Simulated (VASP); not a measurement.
# MgSe (F-43m) in VASP: further runs

The runs below take MgSe through relaxation of cell and atoms, single point, with LDA.

Program: VASP 6.6.1. These are calculated values, not measurements. Logs are shortened: lines on timing, memory, paths and dates and some standing lists are left out, and cuts for length are marked.

### Step 1. The crystal as given

It takes space group F-43m (No. 216, cubic). Conventional cell: a = 5.871 Å, b = 5.871 Å, c = 5.871 Å, α = 90.00°, β = 90.00°, γ = 90.00°. Around Mg (site symmetry -43m) lie 4 Se at 2.54 Å. Around Se (site symmetry -43m) lie 4 Mg at 2.54 Å.

The cell comes from a database or a generator and needn't be the stable form of this composition.

### Step 2. Relaxation of cell and atoms, LDA, target pressure 12 GPa, at which the enthalpy is minimised

Contents of INCAR:

```
SYSTEM = MgSe
PREC     = Accurate       ! precision mode
ENCUT    = 600            ! plane-wave cutoff, eV
EDIFF    = 1E-6           ! SCF threshold, eV
ISMEAR   = 0              ! smearing method
SIGMA    = 0.01           ! smearing width, eV
LREAL    = .False.        ! projectors in reciprocal space
LASPH    = .True.         ! aspherical terms in the spheres
NELM     = 100            ! most SCF steps
ALGO     = Normal         ! electronic algorithm
ISIF     = 3              ! what is computed and relaxed
LWAVE    = .False.        ! write WAVECAR
LCHARG   = .False.        ! write CHGCAR
GGA      = CA             ! functional
IBRION   = 2              ! ionic algorithm
NSW      = 80             ! ionic steps
EDIFFG   = -0.001         ! ionic threshold
PSTRESS  = 120.0
```

Contents of KPOINTS:

```
Automatic mesh
0
Gamma
  8 8 8
  0 0 0
```

Contents of POSCAR:

```
MgSe
1.0
    0.0000000000      2.9356600628      2.9356600628
    2.9356600628      0.0000000000      2.9356600628
    2.9356600628      2.9356600628      0.0000000000
Mg Se
1 1
Direct
    0.0000000000      0.0000000000      0.0000000000
    0.2500000000      0.2500000000      0.2500000000
```

Potentials or basis: VASP PAW LDA potentials, release 64 (Mg, Se).

The run is started by

```sh
$ cat potpaw_LDA.64/Mg/POTCAR potpaw_LDA.64/Se/POTCAR > POTCAR
$ mpirun -np 1 vasp_std > vasp.out
```

OUTCAR:

```text
SYSTEM = MgSe
   PREC = Accurate
   ENCUT = 600
   EDIFF = 1E-6
   ISMEAR = 0
   LREAL = .False.
   LASPH = .True.
   NELM = 100
   ISIF = 3
   GGA = CA
   IBRION = 2
   NSW = 80
   EDIFFG = -0.001
   PSTRESS = 120.0

 ion  position               nearest neighbor table
   1  0.000  0.000  0.000-   2 2.54   2 2.54   2 2.54   2 2.54
   2  0.250  0.250  0.250-   1 2.54   1 2.54   1 2.54   1 2.54

  LATTYP: Found a face centered cubic cell.
 ALAT       =     5.8713201256

  Lattice vectors:

 A1 = (   0.0000000000,   2.9356600628,   2.9356600628)
 A2 = (   2.9356600628,   0.0000000000,   2.9356600628)
 A3 = (   2.9356600628,   2.9356600628,   0.0000000000)

Analysis of symmetry for initial positions (statically):
=====================================================================
 Subroutine PRICEL returns:
 Original cell was already a primitive cell.

 Routine SETGRP: Setting up the symmetry group for a
 face centered cubic supercell.

 Subroutine GETGRP returns: Found 24 space group operations
 (whereof 24 operations were pure point group operations)
 out of a pool of 48 trial point group operations.

The static configuration has the point symmetry T_d .

Analysis of symmetry for dynamics (positions and initial velocities):
=====================================================================
 Subroutine PRICEL returns:
 Original cell was already a primitive cell.

 Routine SETGRP: Setting up the symmetry group for a
 face centered cubic supercell.

 Subroutine GETGRP returns: Found 24 space group operations
 (whereof 24 operations were pure point group operations)
 out of a pool of 48 trial point group operations.

The dynamic configuration has the point symmetry T_d .

 Subroutine INISYM returns: Found 24 space group operations
 (whereof 24 operations are pure point group operations),
 and found     1 'primitive' translations

----------------------------------------------------------------------------------------

                                     Primitive cell

  volume of cell :      50.5996

  direct lattice vectors                    reciprocal lattice vectors
     0.000000000  2.935660063  2.935660063    -0.170319448  0.170319448  0.170319448
     2.935660063  0.000000000  2.935660063     0.170319448 -0.170319448  0.170319448
     2.935660063  2.935660063  0.000000000     0.170319448  0.170319448 -0.170319448

  length of vectors
     4.151650275  4.151650275  4.151650275     0.295001937  0.295001937  0.295001937

[... 87 lines left out ...]
   ISYM   =      2    0-nonsym 1-usesym 2-fastsym
   POTIM  = 0.5000    time-step for ionic-motion
   TEBEG  =    0.0;   TEEND  =   0.0 temperature during run
   PSTRESS=  120.0 pullay stress
   NELECT =       8.0000    total number of electrons
   NUPDOWN=      -1.0000    fix difference up-down
   EMIN   =  10.00;   EMAX   =-10.00  energy-range for DOS
   EFERMI =   0.00;   METHOD = LEGACY
   ISMEAR =     0;   SIGMA  =   0.01  broadening in eV -4-tet -1-fermi 0-gaus
   EFERMI_NEDOS =   21; number of points for ismear=-14 and -15
   IALGO  =     38    algorithm
   IMIX   =      4    mixing-type and parameters
     AMIX     =   0.40;   BMIX     =  1.00
     AMIX_MAG =   1.60;   BMIX_MAG =  1.00
  volume/ion in A,a.u.               =      25.30       170.73
  Fermi-wavevector in a.u.,A,eV,Ry     =   0.885229  1.672841 10.661943  0.783631
  Thomas-Fermi vector in A             =   2.006235
   LORBIT       =      0    0 simple, 1 ext, 2 COOP (PROOUT), +10 PAW based schemes
   GGA     = CA    functional components
   LHFCALC =     F    Hartree Fock is set to
   AEXX    =    0.0000 exact exchange contribution
   IVDW    =     0    specifies the selected vdW correction
   LEPSILON=     F    determine dielectric tensor
   LRPA    =     F    only Hartree local field effects (RPA)
 conjugate gradient relaxation of ions
 non-spin polarized calculation
 Gauss-broadening in eV      SIGMA  =   0.01
  energy-cutoff  :      600.00
  volume of cell :       50.60
 maximum number of plane-waves:      1708
 NGX is ok and might be reduce to    36
   NGX = 17   NGY = 17   NGZ = 17

--------------------------------------- Ionic step        1  -------------------------------------------

 number of electron       8.0000000 magnetization

 Free energy of the ion-electron system (eV)
  ---------------------------------------------------
  ext. energy  EPLUGINS =         0.00000000
  ---------------------------------------------------
  free energy    TOTEN  =        -8.47060331 eV

  energy without entropy =       -8.47060331  energy(sigma->0) =       -8.47060331

------------------------ aborting loop because EDIFF is reached ----------------------------------------

  FORCE on cell =-STRESS in cart. coord.  units (eV):
  Direction    XX          YY          ZZ          XY          YZ          ZX
  --------------------------------------------------------------------------------------
  -------------------------------------------------------------------------------------
  Total       -0.0480455     -0.0480455     -0.0480455      0.0000000     -0.0000000      0.0000000
  in kB       -1.5213040     -1.5213040     -1.5213040      0.0000000     -0.0000000      0.0000000
  external PRESSURE =    -121.5213040 kB  Pullay stress =     120.0000000 kB
[... 25 lines left out ...]
--------------------------------------- Ionic step        2  -------------------------------------------

 number of electron       8.0000000 magnetization

 E-fermi :   3.0236     XC(G=0):  -9.8155

 val. band max:        2.9584379549   @ k =   0.0000   0.0000   0.0000
 cond. band min:       5.7244829460   @ k =   0.5000   0.5000   0.0000
 fundamental gap:      2.7660449911
 Fermi energy:         3.0235947623

 k-point     1 :       0.0000    0.0000    0.0000
  band No.  band energies     occupation
      1     -10.0461      2.00000
      2       2.9584      2.00000
      3       2.9584      2.00000
      4       2.9584      2.00000
      5       7.0042      0.00000
      6      10.7810      0.00000
      7      10.7810      0.00000
      8      10.7810      0.00000
[... 404 lines left out ...]
--------------------------------------- Ionic step        6  -------------------------------------------

 number of electron       8.0000000 magnetization

 Free energy of the ion-electron system (eV)
  ---------------------------------------------------
  ext. energy  EPLUGINS =         0.00000000
  ---------------------------------------------------
  free energy    TOTEN  =        -8.22081354 eV

  energy without entropy =       -8.22081354  energy(sigma->0) =       -8.22081354

 E-fermi :   2.0602     XC(G=0):  -9.3122

 val. band max:        1.9604047308   @ k =   0.0000   0.0000   0.0000
 cond. band min:       4.9611539820   @ k =   0.5000   0.5000   0.0000
 fundamental gap:      3.0007492513
 Fermi energy:         2.0602071435

 k-point     1 :       0.0000    0.0000    0.0000
  band No.  band energies     occupation
      1     -10.4546      2.00000
      2       1.9604      2.00000
      3       1.9604      2.00000
      4       1.9604      2.00000
      5       5.3342      0.00000
      6       9.4668      0.00000
      7       9.4668      0.00000
      8       9.4668      0.00000
[... 286 lines left out ...]
  energy  without entropy=       -8.2208135374  energy(sigma->0) =       -8.22081354

  enthalpy is  TOTEN    =        -5.0167871185 eV   P V=        3.2040264189

 reached required accuracy - stopping structural energy minimisation
```

OSZICAR:

```text
N       E                     dE             d eps       ncg     rms          rms(c)
DAV:   1     0.280547948948E+02    0.28055E+02   -0.36816E+03   464   0.881E+02
DAV:   2    -0.742153382294E+01   -0.35476E+02   -0.33937E+02   608   0.106E+02
DAV:   3    -0.886760655164E+01   -0.14461E+01   -0.14461E+01   520   0.298E+01
DAV:   4    -0.887527615966E+01   -0.76696E-02   -0.76696E-02   736   0.251E+00
[... 42 lines left out ...]
       N       E                     dE             d eps       ncg     rms          rms(c)
DAV:   1    -0.822082305581E+01    0.19083E-02   -0.19398E-04   472   0.844E-02    0.173E-02
DAV:   2    -0.822081492843E+01    0.81274E-05   -0.19413E-05   480   0.230E-02    0.627E-03
DAV:   3    -0.822081358054E+01    0.13479E-05   -0.62503E-06   472   0.130E-02    0.342E-03
DAV:   4    -0.822081353740E+01    0.43142E-07   -0.46495E-08   232   0.182E-03
   6 F= -.50167871E+01 E0= -.50167871E+01  d E =-.932872E-05
```

CONTCAR:

```text
MgSe
   1.00000000000000
     0.0000000000000000    2.7758658649746311    2.7758658649746311
     2.7758658649746311    0.0000000000000000    2.7758658649746311
     2.7758658649746311    2.7758658649746311   -0.0000000000000000
  Mg              Se
     1     1
Direct
     1.0000000000000000    1.0000000000000000    0.0000000000000000
     0.2500000000000000    0.2500000000000000    0.2500000000000000

  0.00000000E+00  0.00000000E+00  0.00000000E+00
  0.00000000E+00  0.00000000E+00  0.00000000E+00
```

Run time: 29 s. Hardware: 1 thread of Intel Xeon Platinum 8559C (Emerald Rapids), shared host; peak memory 0.18 GiB.

Results:

| Property | Result |
| --- | --- |
| Free energy | -8.2208 eV |
| Relaxed volume | 21.39 Å³/atom |
| Relaxed cell | a = 3.926 Å, b = 3.926 Å, c = 3.926 Å, α = 60.00°, β = 60.00°, γ = 60.00° |
| Space group after relaxing (to 0.05 Å) | F-43m (No. 216) |
| Energy change on relaxing (the enthalpy is what falls) | +124.9 meV/atom |
| Ionic steps | 6 |
| Pressure after relaxing | 12.0 GPa |
| Band gap on the k mesh | 3.00 eV, indirect (least direct gap 3.37 eV) |

Step by step:
```tsv
step	energy change (eV)	largest force (eV/Å)	pressure (GPa)	volume (Å³)
1	0.0000	0.0000	-0.15	50.60
2	0.8340	0.0000	27.03	37.81
3	0.2418	0.0000	11.76	42.89
4	0.2526	0.0000	12.08	42.74
5	0.2479	0.0000	11.94	42.80
6	0.2498	0.0000	12.00	42.78
```

Final structure:
```
Mg Se
1.0
     0.00000    2.77587    2.77587
     2.77587    0.00000    2.77587
     2.77587    2.77587    0.00000
Mg Se
1 1
Direct
  0.00000 0.00000 0.00000
  0.25000 0.25000 0.25000
```

Levels at points of the mesh, in eV from the valence-band top:
```csv
k point,band 1,band 2,band 3,band 4,band 5,band 6,band 7,band 8
"(0.00, 0.00, 0.00)",-12.41,0.00,0.00,0.00,3.37,7.51,7.51,7.51
"(0.50, 0.00, 0.00)",-11.52,-4.07,-0.45,-0.45,4.71,7.07,7.07,8.74
"(0.50, 0.50, 0.00)",-11.23,-3.67,-1.43,-1.43,3.00,4.94,12.57,12.57
```

Caveat: the cell is relaxed towards a set pressure, so the enthalpy falls and the energy may rise; the volume moved by over 15 % at a fixed basis, so the end points are rough. A k mesh can miss the band edges.

### Step 3. Single point, LDA

This run uses another cell than the first one, of 26.17 Å³/atom, 1.034 times its volume.

Contents of INCAR:

```
PREC = Accurate
ENCUT = 520
EDIFF = 1E-6
ISMEAR = 0
SIGMA = 0.1
LREAL = F
LASPH = T
NELM = 80
ALGO = Normal
ISIF = 2
LWAVE = F
LCHARG = T
GGA = CA
LELF = T
LVHAR = T
NBANDS = 11
```

Contents of KPOINTS:

```
Automatic mesh
0
Gamma
  6 6 6
```

Contents of POSCAR:

```
MgSe
1.0
    0.0000000000      2.9689276942      2.9689276942
    2.9689276942      0.0000000000      2.9689276942
    2.9689276942      2.9689276942      0.0000000000
Mg Se
1 1
Direct
    0.0000000000      0.0000000000      0.0000000000
    0.2500000000      0.2500000000      0.2500000000
```

Potentials or basis: VASP PAW LDA potentials, release 64 (Mg, Se).

The run is started by

```sh
$ cat potpaw_LDA.64/Mg/POTCAR potpaw_LDA.64/Se/POTCAR > POTCAR
$ mpirun -np 1 vasp_std > vasp.out
```

OUTCAR:

```text
PREC = Accurate
   ENCUT = 520
   EDIFF = 1E-6
   ISMEAR = 0
   LREAL = F
   LASPH = T
   NELM = 80
   ISIF = 2
   GGA = CA

 ion  position               nearest neighbor table
   1  0.000  0.000  0.000-   2 2.57   2 2.57   2 2.57   2 2.57
   2  0.250  0.250  0.250-   1 2.57   1 2.57   1 2.57   1 2.57

  LATTYP: Found a face centered cubic cell.
 ALAT       =     5.9378553884

  Lattice vectors:

 A1 = (   0.0000000000,   2.9689276942,   2.9689276942)
[... 400 lines left out ...]
------------------------ aborting loop because EDIFF is reached ----------------------------------------

  FORCE on cell =-STRESS in cart. coord.  units (eV):
  Direction    XX          YY          ZZ          XY          YZ          ZX
  --------------------------------------------------------------------------------------
  -------------------------------------------------------------------------------------
  Total       -0.5692770     -0.5692770     -0.5692770      0.0000000      0.0000000     -0.0000000
  in kB      -17.4263079    -17.4263079    -17.4263079      0.0000000      0.0000000     -0.0000000
  external PRESSURE =     -17.4263079 kB  Pullay stress =       0.0000000 kB

 VOLUME and BASIS-vectors are now :
 -----------------------------------------------------------------------------
  energy-cutoff  :      520.00
  volume of cell :       52.34
      direct lattice vectors                 reciprocal lattice vectors
     0.000000000  2.968927694  2.968927694    -0.168410972  0.168410972  0.168410972
     2.968927694  0.000000000  2.968927694     0.168410972 -0.168410972  0.168410972
     2.968927694  2.968927694  0.000000000     0.168410972  0.168410972 -0.168410972

 POSITION                                       TOTAL-FORCE (eV/Angst)
 -----------------------------------------------------------------------------------
      0.00000      0.00000      0.00000         0.000000      0.000000      0.000000
      1.48446      1.48446      1.48446        -0.000000     -0.000000     -0.000000
 -----------------------------------------------------------------------------------
    total drift:                               -0.000000     -0.000000     -0.000000

  FREE ENERGIE OF THE ION-ELECTRON SYSTEM (eV)
  ---------------------------------------------------
  free  energy   TOTEN  =        -8.4589034201 eV

  energy  without entropy=       -8.4589034200  energy(sigma->0) =       -8.45890342
```

OSZICAR:

```text
N       E                     dE             d eps       ncg     rms          rms(c)
DAV:   1     0.261365533676E+02    0.26137E+02   -0.31215E+03   352   0.558E+02
DAV:   2    -0.677499994452E+01   -0.32912E+02   -0.31040E+02   433   0.966E+01
DAV:   3    -0.885473286493E+01   -0.20797E+01   -0.20760E+01   421   0.267E+01
DAV:   4    -0.886838028302E+01   -0.13647E-01   -0.13647E-01   420   0.266E+00
DAV:   5    -0.886847477868E+01   -0.94496E-04   -0.94495E-04   412   0.219E-01    0.303E+00
DAV:   6    -0.851177087044E+01    0.35670E+00   -0.74765E-01   379   0.297E+00    0.179E+00
DAV:   7    -0.846174253365E+01    0.50028E-01   -0.23465E-01   418   0.174E+00    0.988E-01
DAV:   8    -0.845926380502E+01    0.24787E-02   -0.10351E-02   382   0.488E-01    0.352E-01
DAV:   9    -0.845891075156E+01    0.35305E-03   -0.74119E-04   421   0.114E-01    0.174E-01
DAV:  10    -0.845890253527E+01    0.82163E-05   -0.19511E-04   397   0.577E-02    0.128E-02
DAV:  11    -0.845890366438E+01   -0.11291E-05   -0.32938E-06   424   0.945E-03    0.204E-02
DAV:  12    -0.845890342007E+01    0.24431E-06   -0.13646E-06   335   0.469E-03
   1 F= -.84589034E+01 E0= -.84589034E+01  d E =-.404415E-10
```

It took 4.3 s on 1 thread of Intel Xeon 6975P-C (Granite Rapids), shared host; peak memory 0.15 GiB.

Results:

| Property | Result |
| --- | --- |
| Free energy | -8.4589 eV |
| Pressure | -1.7 GPa |
| Band gap on the k mesh | 2.42 eV, direct |
